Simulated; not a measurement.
# GaN: levels at named points, part 2 of 2

How do gap and band edges of GaN move from rung to rung, and at what price?

DFT PBEsol, scalar-relativistic, plane waves, PAW. Steps at another level of theory say so in their titles or inputs.

## (5) The run at PBE0

Input file input.yaml:

```yaml
crystal:
  lattice:
    - [3.1825836054, -2.9e-09, 0.0]
    - [-1.5912918002, 2.7561982534, 0.0]
    - [0.0, 0.0, 5.1854075391]
  atoms:
    - { symbol: Ga, position: [0.3333333333, 0.6666666667, -0.0008062889] }
    - { symbol: Ga, position: [0.6666666667, 0.3333333333, 0.4991937111] }
    - { symbol: "N", position: [0.3333333333, 0.6666666667, 0.3758062889] }
    - { symbol: "N", position: [0.6666666667, 0.3333333333, 0.8758062889] }
basis:
  ecutwfc: 420
kpoints:
  mp_grid: { grid: [6, 6, 4] }
  band_path:
    path:
      - [0.0, 0.0, 0.0]
      - [0.5, 0.0, 0.0]
      - [0.3333333333, 0.3333333333, 0.0]
      - [0.0, 0.0, 0.5]
      - [0.5, 0.0, 0.5]
      - [0.3333333333, 0.3333333333, 0.5]
    npoints: 1
hamiltonian:
  xc: pbe0
scf:
  occupations: { method: fixed }
  n_extra_bands: 5
output:
  eigenvalues: true
```

The run is started by

```console
$ dft run input.yaml --threads 2 --pin off --max-ram 5120MiB --backend cpu --events-out ev --progress --plain --runs-dir out
```

What it wrote:

```text
Warning: RAYON_NUM_THREADS=2 ignored (pool sized by the plan → 2); use --threads N
scf.n_extra_bands = 5 over 18 filled bands (N_el = 36.0): the run solves 23 bands
Engine: dft, x86_64-unknown-linux-gnu
Pseudopotentials: kind: paw
Pseudopotential: Ga, paw, valence charge 13, recommended cutoff 420 eV (normal), Ga.paw
Pseudopotential: N, paw, valence charge 5, recommended cutoff 420 eV (normal), N.paw
Functional definition: PBE0
  parameter a = 0.25
  parameter kappa = 0.804
  parameter beta = 0.06672455060314922
  exchange = (1 - a)*pbe_x(kappa = kappa, mu = beta*pi^2/3) + a*exact_x
  correlation = pbe_c(beta = beta)
davidson cushion auto → on  (no smearing: the cushion is to keep the highest requested band from converging to the state above it; pin scf.eigensolver.cushion to override)
Crystal: 4 atoms, lattice volume = 45.486 Å³
Basis set: ecut = 420 eV, 893 PW (Γ)
Bands: 23, of which v1, the nominal top of the filled ones, is band 18 counted from 1 (17 counted from 0)
Symmetry: 12 space group operations
Space group: P63mc (ITA 186), of the structure as read, at distance tolerance 3.6e-5 Å
k-points: 21 of 144 (time reversal used)
Non-local potential: Ga, projectors of the file, l = 0: 2, l = 1: 2, l = 2: 3, l = 3: 1
Non-local potential: N, projectors of the file, l = 0: 2, l = 1: 2, l = 2: 1
PAW form: soft (Blöchl's): semilocal exchange-correlation on the pseudo side does not see the compensation charge
PAW frozen core: Ga, regenerated for the run's functional, and the local potential with it (the file was generated under x = pbe(κ = 0.804, μ = 0.2195149727645171), c = pbe(β = 0.06672455060314922))
PAW frozen core: N, regenerated for the run's functional, and the local potential with it (the file was generated under x = pbe(κ = 0.804, μ = 0.2195149727645171), c = pbe(β = 0.06672455060314922))
PAW one-centre angular grid: Ga, 590 points (default); XC on 64 Gauss nodes
PAW one-centre angular grid: N, 110 points (default); XC on 64 Gauss nodes
Initial density: superposition of atomic densities (neutral atoms: chi_scale 0, normalization atom), corrected by the library's trained network
Initial wavefunctions: pseudopotential atomic-orbital guess
Functional: x = pbe(κ = 0.804, μ = 0.2195149727645171), c = pbe(β = 0.06672455060314922), warm-up for x = 0.75 pbe(κ = 0.804, μ = 0.2195149727645171) + 0.25 exact, c = pbe(β = 0.06672455060314922)
SCF iter   1: F=—  HF=-8335.809884 eV  |F-HF|=—  |Δ(HF+E_count)|=         —  Δρ=8.89e-4  dr2=2.07e-4  ethr=1.77e-3  ⟨swp⟩=2.0  Hψ=3301  notcnv=0
preconditioner: auto → none  [insulator: Δε(μ)=1.925 eV  Ē_g=17.244 eV  n_scr=22 (ndim 8)  ℏωp=33.0 eV  f_vac=0.009]
SCF iter   2: F=-8335.810270 eV  HF=-8335.810202 eV  |F-HF|=6.79e-5  |Δ(HF+E_count)|=   3.18e-4  Δρ=4.42e-4  dr2=5.37e-5  ethr=5.75e-7  ⟨swp⟩=5.0  Hψ=1853  notcnv=0  defer=2
SCF 1 stopped early in 2 iterations: F = -8335.810270 eV  dr2 = 5.37e-5
Initial density: handed on by an earlier stage of this run
Initial wavefunctions: those handed on with the density
Functional: x = 0.75 pbe(κ = 0.804, μ = 0.2195149727645171) + 0.25 exact, c = pbe(β = 0.06672455060314922)
Frozen-core exchange: fock
SCF iter   1: F=—  HF=-8337.032194 eV  |F-HF|=—  |Δ(HF+E_count)|=         —  Δρ=1.65e-2  dr2=4.87e-2  ethr=1.49e-6  ⟨swp⟩=7.4  Hψ=2617  notcnv=0
preconditioner: auto → none  [insulator: Δε(μ)=3.809 eV  Ē_g=21.150 eV  n_scr=22 (ndim 8)  ℏωp=33.0 eV  f_vac=0.009]
SCF iter   2: F=—  HF=-8337.009975 eV  |F-HF|=—  |Δ(HF+E_count)|=   2.22e-2  Δρ=4.25e-3  dr2=6.30e-3  ethr=1.49e-6  ⟨swp⟩=4.0  Hψ=2036  notcnv=0
SCF iter   3: F=—  HF=-8337.030343 eV  |F-HF|=—  |Δ(HF+E_count)|=   2.04e-2  Δρ=4.41e-3  dr2=3.48e-3  ethr=1.49e-6  ⟨swp⟩=4.0  Hψ=2026  notcnv=0
SCF iter   4: F=—  HF=-8337.029802 eV  |F-HF|=—  |Δ(HF+E_count)|=   5.41e-4  Δρ=1.46e-3  dr2=3.75e-4  ethr=1.49e-6  ⟨swp⟩=3.0  Hψ=1525  notcnv=0
SCF iter   5: F=—  HF=-8337.030255 eV  |F-HF|=—  |Δ(HF+E_count)|=   4.53e-4  Δρ=6.10e-4  dr2=1.13e-4  ethr=9.05e-7  ⟨swp⟩=3.3  Hψ=1180  notcnv=0
iter 6 solved again at ethr=2.38e-8 eV; its pass at ethr=2.95e-7 eV (dr2=8.57e-6 eV) is discarded
SCF iter   6: F=-8337.030216 eV  HF=-8337.030223 eV  |F-HF|=7.09e-6  |Δ(HF+E_count)|=   3.26e-5  Δρ=1.31e-4  dr2=1.59e-5  ethr=2.38e-8  ⟨swp⟩=2.0  Hψ=2585  notcnv=0
SCF 2 stopped early in 6 iterations: F = -8337.030216 eV  dr2 = 1.59e-5
hybrid outer 1: dexx = +2.266e-2 eV, tail = 8.09e-5 eV
Frozen-core exchange: fock
SCF iter   1: F=—  HF=-8337.029673 eV  |F-HF|=—  |Δ(HF+E_count)|=         —  Δρ=4.10e-5  dr2=8.33e-7  ethr=1.12e-6  ⟨swp⟩=3.1  Hψ=1176  notcnv=0
preconditioner: auto → none  [insulator: Δε(μ)=3.888 eV  Ē_g=21.001 eV  n_scr=22 (ndim 8)  ℏωp=33.0 eV  f_vac=0.012]
SCF iter   2: F=—  HF=-8337.029676 eV  |F-HF|=—  |Δ(HF+E_count)|=   2.85e-6  Δρ=2.45e-5  dr2=2.42e-7  ethr=1.70e-9  ⟨swp⟩=4.3  Hψ=1990  notcnv=0
iter 3 solved again at ethr=8.76e-12 eV; its pass at ethr=5.21e-10 eV (dr2=3.15e-9 eV) is discarded
SCF iter   3: F=-8337.029676 eV  HF=-8337.029676 eV  |F-HF|=7.48e-9  |Δ(HF+E_count)|=   6.09e-8  Δρ=4.92e-6  dr2=1.44e-8  ethr=8.76e-12  ⟨swp⟩=4.0  Hψ=2680  notcnv=0
SCF 3 converged in 3 iterations: F = -8337.029676 eV  dr2 = 1.44e-8
hybrid outer 2: dexx = +1.299e-6 eV, tail = 6.34e-8 eV, Δε = 4.06e-3 eV (about 1.44e-4 eV left of the loop's levels)
the search or the solves at the SCF's close seem to have found levels that the self-consistency loop had missed (the run counts 1). By its estimate they hold under 1e-12 electrons; where the run keeps them, the occupations were computed again with them
NSCF: frozen V_eff on 6 k-points
hybrid SCF converged: 2 outer / 9 inner (+2 warm-up), last move |dexx| = 1.30e-6 eV, tail = 6.34e-8 eV
Stability not checked: this state was not tested for a lower state beside it, because the functional holds exact exchange (a hybrid, or Hartree-Fock), whose exchange loop this test does not read (fock_operator; see scf.lower_state_search)
Free energy (F): -8337.029676 eV
Frozen-core exchange: fock
Harris-Foulkes:  -8337.029676 eV  (|F-HF|=7.48e-9)
Internal energy: -8337.029676 eV  (E = F + TS)
E sigma→0 (E₀):  -8337.029676 eV
Fermi energy:    8.557821 eV
--- Per-component energies (eV) ---
  E_band       = -105.033618
  E_kinetic    = 494.019180
  E_local      = -3904.551728  (includes V_loc(G=0)·N_el)
  E_nonlocal   = 950.505948
  E_hartree    = 1804.537052
  E_xc         = -198.430086
  E_vxc        = -206.914446  (∫ρ·V_xc dr)
  E_exx        = -139.025568  (= α·E_x^exact, valence–valence)
  E_paw        = -4166.003188  (= ΣΔE_a)
  E_vpaw       = -769.116395  (= ΣTr[D̂ρ^β])
  E_aug_tail   = 0.000119  (compensation charges beyond the density's cutoff)
  E_ewald      = -3178.161232
  E_core_change = 0.079827  (= ΣΔE_core)
  E_smearing   = -0.000000  (= −TS)
  E_closure    = -0.000000  (closes the sum)
  Σ components = -8337.029676   (vs F -8337.029676, Δ=0.00e0)
--- Band table (eV; the first three rows and the last of 21) ---
  k-point 0: bands = ["-9.0135", "-8.4323", "-7.1718", "-7.1550", "-7.1550", "-7.0952", "-7.0952", "-6.9008", "-6.9008", "-6.8119", "-6.8119", "-5.1142", "0.9125", "7.4261", "7.4261", "8.5262", "8.5578", "8.5578", "12.4465", "15.0048", "20.2946", "20.8141", "20.8141"]
  k-point 1: bands = ["-8.8565", "-8.4502", "-7.1509", "-7.1509", "-7.1083", "-7.1083", "-7.0775", "-6.8836", "-6.8836", "-6.8210", "-6.8210", "-5.7191", "2.0195", "6.9725", "7.5828", "7.5828", "8.3822", "8.3822", "13.6736", "15.1185", "19.8399", "20.4669", "20.8925"]
  k-point 2: bands = ["-8.5755", "-8.5755", "-7.1339", "-7.1339", "-7.1339", "-7.1339", "-6.8484", "-6.8484", "-6.8484", "-6.8484", "-6.6290", "-6.6290", "4.3907", "4.3907", "7.9739", "7.9739", "7.9739", "7.9739", "14.9761", "14.9761", "19.4045", "19.4045", "21.3411"]
  k-point 20: bands = ["-8.3162", "-8.3162", "-7.0338", "-7.0338", "-7.0219", "-7.0219", "-6.8855", "-6.8855", "-6.8647", "-6.8647", "-4.5878", "-4.5878", "1.9211", "1.9211", "3.9867", "3.9867", "6.9571", "6.9571", "17.2005", "17.2005", "18.0251", "18.0251", "20.2731"]
```

Run time: 2 min. Hardware: 2 threads of Intel Xeon at 2.10GHz (Emerald Rapids), shared host; peak memory 1.3 GiB.

Levels at named points, in eV from the top of the last band filled by count:

```
point  band 16  band 17  band 18  band 19  band 20  band 21
    Γ    -0.03     0.00     0.00     3.89     6.45    11.74
    M    -2.98    -2.38    -1.09     7.10     7.74     8.18
    K    -3.24    -3.24    -2.99     7.05    10.41    10.41
    A    -0.58    -0.58    -0.58     6.42     6.42    10.85
    L    -2.12    -2.06    -2.06     6.41     6.41    10.11
    H    -4.57    -1.60    -1.60     8.64     8.64     9.47
```

## (6) The run at Hartree-Fock

Changes to input.yaml since step 5:

```diff
@@ -24,3 +24,3 @@
 hamiltonian:
-  xc: pbe0
+  xc: hf
 scf:
@@ -30 +30,5 @@
   eigenvalues: true
+  write_density: true
+  write_potential: true
+  elf: true
+  volumetric_format: npy
```

The run is started by

```console
$ dft run input.yaml --threads 2 --pin off --max-ram 5120MiB --backend cpu --events-out ev --progress --plain --runs-dir out
```

What it wrote:

```text
Warning: RAYON_NUM_THREADS=2 ignored (pool sized by the plan → 2); use --threads N
scf.n_extra_bands = 5 over 18 filled bands (N_el = 36.0): the run solves 23 bands
[... 4 set-up lines as earlier in the session ...]
Functional definition: HF
  exchange = exact_x
  correlation = 0
davidson cushion auto → on  (no smearing: the cushion is to keep the highest requested band from converging to the state above it; pin scf.eigensolver.cushion to override)
Crystal: 4 atoms, lattice volume = 45.486 Å³
Basis set: ecut = 420 eV, 893 PW (Γ)
Bands: 23, of which v1, the nominal top of the filled ones, is band 18 counted from 1 (17 counted from 0)
[... 2 set-up lines as earlier in the session ...]
k-points: 21 of 144 (time reversal used)
[... 9 set-up lines as earlier in the session ...]
Functional: x = pbe(κ = 0.804, μ = 0.2195149727645171), c = none, warm-up for x = 0 pbe(κ = 0.804, μ = 0.2195149727645171) + 1 exact, c = none
SCF iter   1: F=—  HF=-8240.045451 eV  |F-HF|=—  |Δ(HF+E_count)|=         —  Δρ=1.39e-2  dr2=8.21e-2  ethr=1.77e-3  ⟨swp⟩=6.1  Hψ=2225  notcnv=0
preconditioner: auto → none  [insulator: Δε(μ)=2.136 eV  Ē_g=17.210 eV  n_scr=22 (ndim 8)  ℏωp=33.0 eV  f_vac=0.009]
SCF iter   2: F=—  HF=-8240.027202 eV  |F-HF|=—  |Δ(HF+E_count)|=   1.82e-2  Δρ=7.15e-3  dr2=2.33e-2  ethr=2.28e-4  ⟨swp⟩=3.2  Hψ=1401  notcnv=0  defer=1
iter 3 solved again at ethr=1.13e-6 eV; its pass at ethr=6.48e-5 eV (dr2=4.08e-4 eV) is discarded
SCF iter   3: F=-8240.020113 eV  HF=-8240.019961 eV  |F-HF|=1.52e-4  |Δ(HF+E_count)|=   7.24e-3  Δρ=1.07e-3  dr2=3.80e-4  ethr=1.13e-6  ⟨swp⟩=4.0  Hψ=2668  notcnv=0  defer=1
SCF 1 stopped early in 3 iterations: F = -8240.020113 eV  dr2 = 3.80e-4
[... 2 set-up lines as earlier in the session ...]
Functional: x = 0 pbe(κ = 0.804, μ = 0.2195149727645171) + 1 exact, c = none
Frozen-core exchange: fock
SCF iter   1: F=—  HF=-8246.099288 eV  |F-HF|=—  |Δ(HF+E_count)|=         —  Δρ=4.44e-2  dr2=3.50e-1  ethr=1.06e-5  ⟨swp⟩=6.8  Hψ=2562  notcnv=0
preconditioner: auto → none  [insulator: Δε(μ)=9.623 eV  Ē_g=32.983 eV  n_scr=22 (ndim 8)  ℏωp=33.0 eV  f_vac=0.012]
SCF iter   2: F=—  HF=-8245.853374 eV  |F-HF|=—  |Δ(HF+E_count)|=   2.46e-1  Δρ=1.36e-2  dr2=2.46e-1  ethr=1.06e-5  ⟨swp⟩=4.0  Hψ=2034  notcnv=0
SCF iter   3: F=—  HF=-8246.586846 eV  |F-HF|=—  |Δ(HF+E_count)|=   7.33e-1  Δρ=1.92e-2  dr2=1.06e-1  ethr=1.06e-5  ⟨swp⟩=4.7  Hψ=2060  notcnv=0
SCF iter   4: F=—  HF=-8246.640962 eV  |F-HF|=—  |Δ(HF+E_count)|=   5.41e-2  Δρ=9.69e-3  dr2=2.25e-2  ethr=1.06e-5  ⟨swp⟩=4.0  Hψ=2029  notcnv=0
SCF iter   5: F=—  HF=-8246.639610 eV  |F-HF|=—  |Δ(HF+E_count)|=   1.35e-3  Δρ=2.04e-3  dr2=2.81e-3  ethr=1.06e-5  ⟨swp⟩=4.0  Hψ=1915  notcnv=0
SCF iter   6: F=-8246.638018 eV  HF=-8246.638913 eV  |F-HF|=8.95e-4  |Δ(HF+E_count)|=   6.97e-4  Δρ=1.07e-3  dr2=5.65e-4  ethr=4.10e-6  ⟨swp⟩=4.2  Hψ=1247  notcnv=0
SCF 2 stopped early in 6 iterations: F = -8246.638018 eV  dr2 = 5.65e-4
hybrid outer 1: dexx = +1.187e0 eV, tail = 1.48e-2 eV
Frozen-core exchange: fock
SCF iter   1: F=—  HF=-8246.602530 eV  |F-HF|=—  |Δ(HF+E_count)|=         —  Δρ=6.03e-4  dr2=3.79e-4  ethr=2.06e-4  ⟨swp⟩=3.0  Hψ=1178  notcnv=0
preconditioner: auto → none  [insulator: Δε(μ)=10.761 eV  Ē_g=32.607 eV  n_scr=22 (ndim 8)  ℏωp=33.0 eV  f_vac=0.022]
SCF iter   2: F=—  HF=-8246.604099 eV  |F-HF|=—  |Δ(HF+E_count)|=   1.57e-3  Δρ=6.33e-4  dr2=1.64e-4  ethr=2.92e-7  ⟨swp⟩=4.5  Hψ=2047  notcnv=0
iter 3 solved again at ethr=2.52e-8 eV; its pass at ethr=2.62e-7 eV (dr2=9.06e-6 eV) is discarded
SCF iter   3: F=—  HF=-8246.604251 eV  |F-HF|=—  |Δ(HF+E_count)|=   1.51e-4  Δρ=2.08e-4  dr2=1.29e-5  ethr=2.52e-8  ⟨swp⟩=2.6  Hψ=2678  notcnv=0
SCF iter   4: F=-8246.604248 eV  HF=-8246.604250 eV  |F-HF|=2.21e-6  |Δ(HF+E_count)|=   8.51e-7  Δρ=5.02e-5  dr2=1.32e-6  ethr=2.51e-8  ⟨swp⟩=4.6  Hψ=1546  notcnv=0
SCF 3 stopped early in 4 iterations: F = -8246.604248 eV  dr2 = 1.32e-6
hybrid outer 2: dexx = +1.602e-3 eV, tail = 1.21e-4 eV, Δε = 7.58e-2 eV (about 8.09e-3 eV left of the loop's levels)
Frozen-core exchange: fock
SCF iter   1: F=—  HF=-8246.604053 eV  |F-HF|=—  |Δ(HF+E_count)|=         —  Δρ=1.23e-4  dr2=6.06e-6  ethr=1.69e-6  ⟨swp⟩=3.3  Hψ=1201  notcnv=0
preconditioner: auto → none  [insulator: Δε(μ)=10.755 eV  Ē_g=32.606 eV  n_scr=22 (ndim 8)  ℏωp=33.0 eV  f_vac=0.022]
SCF iter   2: F=—  HF=-8246.604063 eV  |F-HF|=—  |Δ(HF+E_count)|=   9.81e-6  Δρ=1.02e-4  dr2=2.81e-6  ethr=7.47e-9  ⟨swp⟩=4.3  Hψ=1925  notcnv=0
iter 3 solved again at ethr=2.19e-10 eV; its pass at ethr=5.92e-9 eV (dr2=7.89e-8 eV) is discarded
SCF iter   3: F=-8246.604063 eV  HF=-8246.604063 eV  |F-HF|=2.83e-7  |Δ(HF+E_count)|=   5.32e-7  Δρ=1.56e-5  dr2=1.77e-7  ethr=2.19e-10  ⟨swp⟩=2.0  Hψ=2677  notcnv=0
SCF 4 stopped early in 3 iterations: F = -8246.604063 eV  dr2 = 1.77e-7
hybrid outer 3: dexx = +1.614e-5 eV, tail = 1.71e-6 eV, Δε = 7.28e-3 eV (about 1.25e-3 eV left of the loop's levels)
Frozen-core exchange: fock
SCF iter   1: F=—  HF=-8246.604061 eV  |F-HF|=—  |Δ(HF+E_count)|=         —  Δρ=1.00e-5  dr2=9.02e-8  ethr=2.38e-8  ⟨swp⟩=3.8  Hψ=1210  notcnv=0
preconditioner: auto → none  [insulator: Δε(μ)=10.756 eV  Ē_g=32.604 eV  n_scr=22 (ndim 8)  ℏωp=33.0 eV  f_vac=0.022]
SCF iter   2: F=-8246.604061 eV  HF=-8246.604061 eV  |F-HF|=2.70e-8  |Δ(HF+E_count)|=   1.82e-7  Δρ=7.45e-6  dr2=3.89e-8  ethr=9.34e-11  ⟨swp⟩=5.0  Hψ=1971  notcnv=0  defer=4
SCF 5 converged in 2 iterations: F = -8246.604061 eV  dr2 = 3.89e-8
hybrid outer 4: dexx = +1.982e-7 eV, tail = 9.03e-8 eV, Δε = 1.31e-3 eV (about 4.32e-4 eV left of the loop's levels)
the search or the solves at the SCF's close seem to have found levels that the self-consistency loop had missed (the run counts 3). By its estimate they hold under 1e-12 electrons; where the run keeps them, the occupations were computed again with them
NSCF: frozen V_eff on 6 k-points
hybrid SCF converged: 4 outer / 15 inner (+3 warm-up), last move |dexx| = 1.98e-7 eV, tail = 9.03e-8 eV
Stability not checked: this state was not tested for a lower state beside it, because the functional holds exact exchange (a hybrid, or Hartree-Fock), whose exchange loop this test does not read (fock_operator; see scf.lower_state_search)
Free energy (F): -8246.604061 eV
Frozen-core exchange: fock
Harris-Foulkes:  -8246.604061 eV  (|F-HF|=2.70e-8)
Internal energy: -8246.604061 eV  (E = F + TS)
E sigma→0 (E₀):  -8246.604061 eV
Fermi energy:    6.069315 eV
--- Per-component energies (eV) ---
  E_band       = -348.376042
  E_kinetic    = 494.510428
  E_local      = -3908.809616  (includes V_loc(G=0)·N_el)
  E_nonlocal   = 939.646607
  E_hartree    = 1830.879538
  E_xc         = 0.000000
  E_vxc        = 0.000000  (∫ρ·V_xc dr)
  E_exx        = -562.752968  (= α·E_x^exact, valence–valence)
  E_paw        = -3862.079748  (= ΣΔE_a)
  E_vpaw       = -409.975749  (= ΣTr[D̂ρ^β])
  E_aug_tail   = 0.000094  (compensation charges beyond the density's cutoff)
  E_ewald      = -3178.161232
  E_core_change = 0.162836  (= ΣΔE_core)
  E_smearing   = -0.000000  (= −TS)
  E_closure    = -0.000000  (closes the sum)
  Σ components = -8246.604061   (vs F -8246.604061, Δ=0.00e0)
--- Band table (eV; the first three rows and the last of 21) ---
  k-point 0: bands = ["-16.8850", "-16.2472", "-16.2273", "-16.2273", "-16.1685", "-16.1685", "-15.9478", "-15.9478", "-15.8828", "-15.8828", "-15.7541", "-12.2091", "-2.7843", "4.7389", "4.7389", "6.0512", "6.0693", "6.0693", "16.8247", "19.7112", "25.7442", "25.7880", "25.7880"]
  k-point 1: bands = ["-16.8312", "-16.4567", "-16.2218", "-16.2218", "-16.1801", "-16.1801", "-15.9358", "-15.9358", "-15.8899", "-15.8899", "-15.2471", "-12.8933", "-1.5369", "4.4223", "4.9231", "4.9231", "5.8624", "5.8624", "18.0469", "19.8400", "25.1471", "25.5465", "25.8405"]
  k-point 2: bands = ["-16.6815", "-16.6815", "-16.2036", "-16.2036", "-16.2036", "-16.2036", "-15.9105", "-15.9105", "-15.9105", "-15.9105", "-14.1782", "-14.1782", "1.3033", "1.3033", "5.3820", "5.3820", "5.3820", "5.3820", "19.6299", "19.6299", "24.4882", "24.4882", "26.3309"]
  k-point 20: bands = ["-16.8696", "-16.8696", "-16.1066", "-16.1066", "-16.0997", "-16.0997", "-15.9422", "-15.9422", "-15.9323", "-15.9323", "-11.5236", "-11.5236", "-1.5441", "-1.5441", "0.7723", "0.7723", "4.2256", "4.2256", "21.9271", "21.9271", "22.4706", "22.4706", "26.1067"]
```

Run time: 2.2 min. Hardware: 2 threads of Intel Xeon at 2.10GHz (Emerald Rapids), shared host; peak memory 1.3 GiB.

Levels at named points, in eV from the top of the last band filled by count:

```csv
point,band 16,band 17,band 18,band 19,band 20,band 21
Γ,-0.02,0.00,0.00,10.76,13.64,19.67
M,-3.48,-2.66,-1.27,13.86,14.52,15.39
K,-3.74,-3.74,-3.53,13.46,18.00,18.46
A,-0.69,-0.69,-0.69,13.56,13.56,18.42
L,-2.47,-2.38,-2.38,13.14,13.14,17.45
H,-5.30,-1.84,-1.84,15.86,15.86,16.40
```

## (7) All levels side by side

```csv
level,k mesh,gap (eV),least direct gap (eV),top at,bottom at,CPU time (s)
"PBEsol, 250 eV and coarse mesh",6×6×4,1.49,1.49,Γ,Γ,3.5
LDA,12×12×6,1.94,1.94,Γ,Γ,16
PBE0,6×6×4,3.89,3.89,Γ,Γ,200
Hartree-Fock,6×6×4,10.76,10.76,Γ,Γ,220
```

Gaps are by band count over the mesh and the named points; a gap of 0 means that the bands overlap or touch.

## (8) Outcome

The summary covers parts 1 to 2.

```
         quantity             value
         gap, LDA   1.94 eV, direct
        gap, PBE0   3.89 eV, direct
gap, Hartree-Fock  10.76 eV, direct
```

**Reading.** The gap runs from 1.94 eV (LDA) to 10.76 eV (Hartree-Fock). Hartree-Fock took about 13 times the CPU time of LDA, on unlike meshes where the table says so. Hartree-Fock has no screening, so it overshoots gaps by far. The cheap run is there to show what low settings cost; its numbers aren't properties. A measured gap of GaN is 3.503 eV (direct; quoted in “Studying electronic properties in GaN without electrical contacts using γ-γ vs e−-γ Perturbed Angular Correlations”, 2019, pmc:6823545); the calculated 3.89 eV misses it by +0.39 eV. That is PBE0, the nearest rung, at the geometry relaxed with PBEsol, without temperature or excitons. The settings are coarse, so take the values as rough.
